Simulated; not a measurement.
**Two inputs for H₄OF₂**

This input was run with an electronic-structure code:

```yaml
crystal:
  lattice:
    - [3.471, 0.0, 0.0]
    - [0.0, 6.009, 0.0]
    - [-1.3462531196, 0.0, 11.2900178272]
  atoms:
    - { symbol: H, position: [0.0789267045, 0.351063968, 0.3850995103] }
    - { symbol: H, position: [0.9210732955, 0.851063968, 0.1149004897] }
    - { symbol: H, position: [0.9210732955, 0.648936032, 0.6149004897] }
    - { symbol: H, position: [0.0789267045, 0.148936032, 0.8850995103] }
    - { symbol: H, position: [0.2669074201, 0.3058803407, 0.0555390202] }
    - { symbol: H, position: [0.7330925799, 0.8058803407, 0.4444609798] }
    - { symbol: H, position: [0.7330925799, 0.6941196593, 0.9444609798] }
    - { symbol: H, position: [0.2669074201, 0.1941196593, 0.5555390202] }
    - { symbol: H, position: [0.3322734548, 0.3969968639, 0.1972102879] }
    - { symbol: H, position: [0.6677265452, 0.8969968639, 0.3027897121] }
    - { symbol: H, position: [0.6677265452, 0.6030031361, 0.8027897121] }
    - { symbol: H, position: [0.3322734548, 0.1030031361, 0.6972102879] }
    - { symbol: H, position: [0.5968589091, 0.1844590135, 0.1542651941] }
    - { symbol: H, position: [0.4031410909, 0.6844590135, 0.3457348059] }
    - { symbol: H, position: [0.4031410909, 0.8155409865, 0.8457348059] }
    - { symbol: H, position: [0.5968589091, 0.3155409865, 0.6542651941] }
    - { symbol: O, position: [0.4618076506, 0.332387587, 0.1278211342] }
    - { symbol: O, position: [0.5381923494, 0.832387587, 0.3721788658] }
    - { symbol: O, position: [0.5381923494, 0.667612413, 0.8721788658] }
    - { symbol: O, position: [0.4618076506, 0.167612413, 0.6278211342] }
    - { symbol: F, position: [0.1950819852, 0.4867937326, 0.3038221661] }
    - { symbol: F, position: [0.8049180148, 0.9867937326, 0.1961778339] }
    - { symbol: F, position: [0.8049180148, 0.5132062674, 0.6961778339] }
    - { symbol: F, position: [0.1950819852, 0.0132062674, 0.8038221661] }
    - { symbol: F, position: [0.9774291668, 0.2507506118, 0.4473640465] }
    - { symbol: F, position: [0.0225708332, 0.7507506118, 0.0526359535] }
    - { symbol: F, position: [0.0225708332, 0.7492493882, 0.5526359535] }
    - { symbol: F, position: [0.9774291668, 0.2492493882, 0.9473640465] }
kpoints:
  mp_grid: { grid: [4, 3, 1] }
scf:
  occupations: { method: fermi_dirac, width: 0.02 }
  algorithm: direct_min
hamiltonian:
  xc: pbe
  pseudopotentials: { kind: paw }
output:
  forces: true
  stress: true
  populations: true
  efg:
    quadrupole_moments_barn: { H: 0.00285783, O: -0.02558 }
    contact_densities: true
total_charge: -1
```

It converged. Of its output the block on the nuclei alone is shown, without the SCF iterations, energies, forces and stress (one atom of each set):

```
--- PAW observables at the nuclei: V_zz in 10²¹ V/m², potentials from the cell's mean, atoms counted from 1 ---
  atom   1  H  V_zz =    +1.773904   η = 0.0314   by run symmetry: allowed   C_q = +0.1226 MHz
            electrostatic potential = -31.279846 V   contact ρ = 2.300430 e/Å³
  atom   5  H  V_zz =    +2.457052   η = 0.1505   by run symmetry: allowed   C_q = +0.1698 MHz
            electrostatic potential = -31.436167 V   contact ρ = 2.633028 e/Å³
  atom   9  H  V_zz =    +2.055074   η = 0.1474   by run symmetry: allowed   C_q = +0.1420 MHz
            electrostatic potential = -31.462945 V   contact ρ = 2.542338 e/Å³
  atom  13  H  V_zz =    +1.956130   η = 0.1810   by run symmetry: allowed   C_q = +0.1352 MHz
            electrostatic potential = -31.444328 V   contact ρ = 2.535788 e/Å³
  atom  17  O  V_zz =   -12.935447   η = 0.1117   by run symmetry: allowed   C_q = +8.0009 MHz
            electrostatic potential = -613.113671 V   contact ρ = 2154.924026 e/Å³
  atom  21  F  V_zz =    -7.223320   η = 0.4722   by run symmetry: allowed
            electrostatic potential = -731.436536 V   contact ρ = 3128.550989 e/Å³
  atom  25  F  V_zz =   +15.631285   η = 0.2881   by run symmetry: allowed
            electrostatic potential = -731.011003 V   contact ρ = 3127.913826 e/Å³
```

Task: Can these gradients be trusted, and how do they compare with a run on standard settings?

Result: Not as converged values. Against the standard input the change is `kpoints.mp_grid.grid`: [6, 4, 2] → [4, 3, 1]; `total_charge`: not typed → -1; `scf.algorithm`: not typed → direct_min. A site carries the number of its first atom; V_zz in 10²¹ V/m².

```json
{"site": "H1", "V_zz standard": "1.74", "η standard": "0.04", "V_zz here": "1.77", "η here": "0.03"}
{"site": "H5", "V_zz standard": "2.44", "η standard": "0.15", "V_zz here": "2.46", "η here": "0.15"}
{"site": "H9", "V_zz standard": "2.04", "η standard": "0.15", "V_zz here": "2.06", "η here": "0.15"}
{"site": "H13", "V_zz standard": "1.94", "η standard": "0.19", "V_zz here": "1.96", "η here": "0.18"}
{"site": "O", "V_zz standard": "-12.96", "η standard": "0.10", "V_zz here": "-12.94", "η here": "0.11"}
{"site": "F21", "V_zz standard": "-7.23", "η standard": "0.47", "V_zz here": "-7.22", "η here": "0.47"}
{"site": "F25", "V_zz standard": "15.83", "η standard": "0.30", "V_zz here": "15.63", "η here": "0.29"}
```

The largest change of V_zz is on F25, from 15.83 to 15.63. In per cent, |V_zz| changes by +1 on H, 0 on O, -1 to 0 on F (all sites that start above 2). The changed cell holds a charge of -1 on a uniform background, so it isn't the neutral crystal. It has an odd number of electrons and no spin polarisation, so the extra carrier is shared by both spins and spread out, where a real one carries spin and can localise. At these positions, which the reference run relaxed to, the changed run has forces up to 0.3 eV/Å, so its atoms aren't at their own equilibrium. The gap no longer holds the Fermi energy in the changed run, so its gradients also hang on the k-mesh and the smearing. In the changed run the k-mesh is coarser than the standard one, yet the gradients stay close to the reference.

Cost: of two timed runs behind this (inputs of 28 atoms), the shorter took 40 s of wall time and the longer 3.8 min, on one thread of Arm Neoverse V1. Launch command: `dft run input.yaml --threads 1 --pin off --max-ram 3072MiB --backend cpu --events-out ev --progress --plain --runs-dir out`. The hosts were shared, and the program was a development build.
